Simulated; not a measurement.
## Response of LuBi to small distortions

```
Lu Bi
1.0
     0.00000    3.10197    3.10197
     3.10197    0.00000    3.10197
     3.10197    3.10197    0.00000
Lu Bi
1 1
Cartesian
  3.1020 3.1020 3.1020
  0.0000 0.0000 0.0000
```

Atoms are numbered in the order listed.

Structure from Materials Project entry mp-568059 (possibly hypothetical), not relaxed further.

Spin–orbit coupling is left out, though it moves levels of the heavy atoms by tenths of an eV or more.

The calculation used DFT, LDA, all-electron PAW with datasets made for the crystal, scalar-relativistic.

Numerical set-up: a Γ-centred 9×9×9 k mesh, Fermi–Dirac smearing of 0.05 eV, cutoff 340 eV (chosen by the program for this cell), no spin polarisation.

The unchanged cell is at -4.00 GPa.

In a metal, stresses and small energies carry noise from the k mesh.

x, y and z are the Cartesian axes of the cell as listed; fractional coordinates follow a strain, and an engineering shear is twice the off-diagonal strain component.

**Question.** With this change (z strained by -2 % at fixed volume), what becomes of the energy and stress?

**Answer.** Energy change +6 meV/atom; stress change (xx, yy, zz, yz, xz, xy) -0.98, -0.98, 2.36, 0.00, 0.00, 0.00 GPa, compression positive.

**Question.** With this change (z strained by +4 % at fixed volume), what becomes of the energy and stress?

**Answer.** Energy change +21 meV/atom; stress change (xx, yy, zz, yz, xz, xy) 2.33, 2.33, -3.20, 0.00, 0.00, 0.00 GPa, compression positive.

**Question.** With this change (atom 1 (Lu) moved by (0.0000, 0.0000, 0.0500) Å), what becomes of the energy and stress and forces?

**Answer.** Energy change +3 meV/atom; stress change (xx, yy, zz, yz, xz, xy) 0.00, 0.00, 0.17, 0.00, 0.00, 0.00 GPa, compression positive; change of the force on Lu1 (0.000, 0.000, -0.206) eV/Å.

**Question.** What force constant does this one finite step give for Lu1 along its displacement (all its periodic images move with it)?

**Answer.** k = −ΔF·u/|u|² = 4.12 eV/Å², so the force pulls the atom back.

Run times: 4 timed runs behind this (inputs of 2 atoms) needed 12 to 18 s of wall time each, on one thread of Arm Neoverse V2 (where recorded). Launch command of the longest: `dft run input.yaml --threads 1 --pin off --max-ram 2048MiB --backend cpu --events-out ev --progress --plain --runs-dir out`. Some hosts were shared, and the program was a development build.
